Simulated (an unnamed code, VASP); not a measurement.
**One calculation of Ga2AsP, two programs**

```xyz
4
Lattice="2.0037 1.1568 6.5431 -2.0037 1.1568 6.5431 0.0000 -2.3136 6.5431" Properties=species:S:1:pos:R:3 pbc="T T T"
As    0.0000    0.0000   17.1770
Ga    0.0000    0.0000    9.7658
Ga    0.0000    0.0000    0.0480
P     0.0000    0.0000    7.3606
```

Change from the starting cell: volume scaled by 1.06.

Alike in both runs: task single point; functional PBE; k mesh 8 × 8 × 8; occupations fermi-dirac, width 0.05 eV; no spin polarisation.

|  | VASP | unnamed code |
| --- | --- | --- |
| version | VASP 6.6.1 | unnamed code |
| potentials or method | VASP PAW PBE potentials, release 64 (As, Ga_d, P) | unnamed-code PAW |
| plane-wave cutoff (eV) | 520 | 420 |
| valence electrons in the cell | 36 | 46 |

```csv
,VASP,unnamed code,unnamed code less VASP
gap on the k mesh at the Fermi level (eV),0.57,0.57,+0.003
least direct gap on the mesh (eV),0.57,0.57,+0.003
pressure (GPa),-1.4,-1.5,-0.09
rms of the force components (eV/Å),0.013,0.009,-0.0047
```

Atom by atom the forces differ by 0.005 eV/Å (rms over components). With one functional, cell and mesh, what is left measures potentials, basis and numerics. The two sets of potentials don't hold the same shells in valence.

A k mesh can miss the band edges.

Time and hardware:

|  | VASP | unnamed code |
| --- | --- | --- |
| wall time | not given | 8.7 s |
| run on | 1 core | 2 threads |
| processor | Intel Xeon Platinum 8488C (Sapphire Rapids) | Arm Neoverse V2 |
| launch command | `mpirun -np 1 vasp_std > vasp.out` | `dft run input.yaml --threads 2 --pin off --max-ram 5120MiB --backend cpu --events-out ev --progress --plain --runs-dir out` |

Each time is that of a single run on a shared host, so it is rough. A time includes anything else that the run computed. The unnamed code was a development build. These times show the scale of the cost.
